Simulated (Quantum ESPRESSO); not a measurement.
# Ag (P6_3/mmc) in Quantum ESPRESSO: reference runs, part 2 of 2

Quantum ESPRESSO 7.5. The steps go on from the part before.

### Step 4. Single point, PBEsol, 17.31 Å³/atom

pw.in

```
&CONTROL
  calculation = 'scf'
  prefix = 'pwscf'
  outdir = './tmp'
  pseudo_dir = './pseudo'
  tstress = .true.
  disk_io = 'nowf'
/
&SYSTEM
  ibrav = 0
  nat = 4
  ntyp = 1
  ecutwfc = 56
  ecutrho = 448
  nbnd = 50
  occupations = 'smearing'
  smearing = 'fd'
  degauss = 0.00367493
/
&ELECTRONS
  conv_thr = 8d-10
  electron_maxstep = 120
  mixing_beta = 0.5
/
ATOMIC_SPECIES
Ag   107.8682 ag_pbesol_v1.4.uspp.F.UPF
CELL_PARAMETERS angstrom
   2.8471925156    0.0000000000    0.0000000000
  -1.4235962578    2.4657410479    0.0000000000
   0.0000000000    0.0000000000    9.8648482973
ATOMIC_POSITIONS crystal
Ag     0.0000000000    0.0000000000    0.5000000000
Ag     0.0000000000    0.0000000000    0.0000000000
Ag     0.6666666667    0.3333333333    0.7500000000
Ag     0.3333333333    0.6666666667    0.2500000000
K_POINTS automatic
11 11 3 0 0 0
```

Started as:

```console
$ OMP_NUM_THREADS=1 mpirun -n 2 pw.x -nk 2 -in pw.in > pw.out
```

Wall time 28 s (2 MPI ranks of Intel Xeon 6975P-C (Granite Rapids), shared host); peak memory 0.46 GiB.

It converged, with:

```
Free energy            : -16084.7299 eV
Pressure               : -4.0 GPa
Band gap on the k mesh : none (metal or under the smearing width)
```

### Step 5. Single point, PBEsol, 17.67 Å³/atom

pw.in, as its differences from that of step 4:

```diff
@@ -27,5 +27,5 @@
 CELL_PARAMETERS angstrom
-   2.8471925156    0.0000000000    0.0000000000
-  -1.4235962578    2.4657410479    0.0000000000
-   0.0000000000    0.0000000000    9.8648482973
+   2.8668289465    0.0000000000    0.0000000000
+  -1.4334144733    2.4827466960    0.0000000000
+   0.0000000000    0.0000000000    9.9328838838
 ATOMIC_POSITIONS crystal
```

Started as:

```console
$ OMP_NUM_THREADS=1 mpirun -n 2 pw.x -nk 2 -in pw.in > pw.out
```

It took 25 s on 2 MPI ranks of Intel Xeon 6975P-C (Granite Rapids), shared host; peak memory 0.46 GiB.

Results (log left out):

| Quantity | Value |
| --- | --- |
| Free energy | -16084.6900 eV |
| Pressure | -5.9 GPa |
| Band gap on the k mesh | none (metal or under the smearing width) |

### Step 6. Single point, PBEsol, 18.04 Å³/atom

pw.in, as its differences from that of step 5:

```diff
@@ -27,5 +27,5 @@
 CELL_PARAMETERS angstrom
-   2.8668289465    0.0000000000    0.0000000000
-  -1.4334144733    2.4827466960    0.0000000000
-   0.0000000000    0.0000000000    9.9328838838
+   2.8862000000    0.0000000000    0.0000000000
+  -1.4431000000    2.4995225204    0.0000000000
+   0.0000000000    0.0000000000   10.0000000000
 ATOMIC_POSITIONS crystal
```

Potentials or basis: GBRV 1.5 PBEsol.

Started as:

```console
$ OMP_NUM_THREADS=1 mpirun -n 2 pw.x -nk 2 -in pw.in > pw.out
```

It took 26 s on 2 MPI ranks of Intel Xeon 6975P-C (Granite Rapids), shared host; peak memory 0.48 GiB.

Results (log left out):

| Quantity | Value |
| --- | --- |
| Free energy | -16084.6343 eV |
| Pressure | -7.5 GPa |
| Band gap on the k mesh | none (metal or under the smearing width) |

### Step 7. Single point, PBEsol, 18.40 Å³/atom

pw.in, as its differences from that of step 6:

```diff
@@ -27,5 +27,5 @@
 CELL_PARAMETERS angstrom
-   2.8862000000    0.0000000000    0.0000000000
-  -1.4431000000    2.4995225204    0.0000000000
-   0.0000000000    0.0000000000   10.0000000000
+   2.9053144643    0.0000000000    0.0000000000
+  -1.4526572322    2.5160761321    0.0000000000
+   0.0000000000    0.0000000000   10.0662270956
 ATOMIC_POSITIONS crystal
```

Started as:

```console
$ OMP_NUM_THREADS=1 mpirun -n 2 pw.x -nk 2 -in pw.in > pw.out
```

It took 31 s on 2 MPI ranks of Intel Xeon 6975P-C (Granite Rapids), shared host; peak memory 0.5 GiB.

Results (log left out):

* Free energy: -16084.5648 eV
* Pressure: -8.9 GPa
* Band gap on the k mesh: none (metal or under the smearing width)

### Step 8. Single point, PBEsol, 18.76 Å³/atom

pw.in, as its differences from that of step 7:

```diff
@@ -27,5 +27,5 @@
 CELL_PARAMETERS angstrom
-   2.9053144643    0.0000000000    0.0000000000
-  -1.4526572322    2.5160761321    0.0000000000
-   0.0000000000    0.0000000000   10.0662270956
+   2.9241806713    0.0000000000    0.0000000000
+  -1.4620903357    2.5324147466    0.0000000000
+   0.0000000000    0.0000000000   10.1315940382
 ATOMIC_POSITIONS crystal
```

Started as:

```console
$ OMP_NUM_THREADS=1 mpirun -n 2 pw.x -nk 2 -in pw.in > pw.out
```

Wall time 32 s (2 MPI ranks of Intel Xeon 6975P-C (Granite Rapids), shared host); peak memory 0.5 GiB.

The run converged. Its results:

```yaml
Free_energy: -16084.4840 eV
Pressure: -10.1 GPa
Band_gap_on_the_k_mesh: none (metal or under the smearing width)
```

### Step 9. Single point, PBEsol, 19.12 Å³/atom

pw.in, as its differences from that of step 8:

```diff
@@ -27,5 +27,5 @@
 CELL_PARAMETERS angstrom
-   2.9241806713    0.0000000000    0.0000000000
-  -1.4620903357    2.5324147466    0.0000000000
-   0.0000000000    0.0000000000   10.1315940382
+   2.9428065281    0.0000000000    0.0000000000
+  -1.4714032640    2.5485452117    0.0000000000
+   0.0000000000    0.0000000000   10.1961282242
 ATOMIC_POSITIONS crystal
```

Potentials or basis: GBRV 1.5 PBEsol.

Started as:

```console
$ OMP_NUM_THREADS=1 mpirun -n 2 pw.x -nk 2 -in pw.in > pw.out
```

It took 35 s on 2 MPI ranks of Intel Xeon 6975P-C (Granite Rapids), shared host; peak memory 0.5 GiB.

The run converged. Its results:

```yaml
Free_energy: -16084.3931 eV
Pressure: -11.1 GPa
Band_gap_on_the_k_mesh: none (metal or under the smearing width)
```

### Step 10. Equation of state, PBEsol

Potentials or basis: GBRV 1.5 PBEsol.

No new run: the results of the series are fitted here.

What came out:

```
Equilibrium volume                        : 16.77 Å³/atom (rough: see the caveat)
Bulk modulus at fixed shape and positions : 119 GPa (rough)
```

Energy against volume, from the lowest point:
| volume (Å³/atom) | energy (meV/atom) |
| --- | --- |
| 16.953 | 0.00 |
| 17.314 | 5.40 |
| 17.675 | 15.37 |
| 18.035 | 29.30 |
| 18.396 | 46.67 |
| 18.757 | 66.87 |
| 19.117 | 89.59 |

Caveat: the minimum lies near or beyond the end of the volumes run; the cell was scaled at fixed shape and fractional positions, which overstates the stiffness of a crystal with free parameters, most of all of layers and chains.
